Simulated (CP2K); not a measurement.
Runs of CP2K 2026.2 on YZn. It takes space group Pm-3m (No. 221, cubic). Conventional cell: a = 3.560 Å, b = 3.560 Å, c = 3.560 Å, α = 90.00°, β = 90.00°, γ = 90.00°. Y (site symmetry m-3m) is surrounded by 8 Zn at 3.08 Å. Zn (site symmetry m-3m) is surrounded by 8 Y at 3.08 Å. 

```tsv
level	cutoff of the non-local correlation (Ry)	gap on the mesh (eV)	pressure (GPa)
LDA	-	none	(a)
PW91	-	none	1.0
optB88-vdW	300	none	(b)
TPSS	-	none	-0.5
PBEsol	-	none	-1.8
```

Alike in all rows: task single point; potentials or basis POTENTIAL_UZH Y GTH-PBE-q11, Zn GTH-PBE-q12; TZVP-MOLOPT-PBE-GTH basis; no spin polarisation; cell as given; k mesh 8 × 8 × 8; smearing fermi-dirac 0.05 eV.

Task: Fill in the values left out.

Result: (a) -4.0; (b) 0.4.

Caveats: the potentials were made for another functional, which shifts forces and pressure; the basis of atomic orbitals isn't converged, which shifts pressures, moduli and gaps.

A k mesh can miss the band edges, and the runs leave out spin-orbit coupling on Y.

A gap of «none» marks a metal or a gap under the smearing width.

Runs at the PBE level aren't shown here.

Wall times with 2 atoms in the input: LDA single point, 95 s; PBEsol single point, 96 s; PW91 single point, 96 s; optB88-vdW single point, 97 s; TPSS single point, 3.3 min. They ran on one thread of Arm Neoverse V2. This isn't a like-for-like benchmark. The hosts were shared with other jobs, which can slow a run.
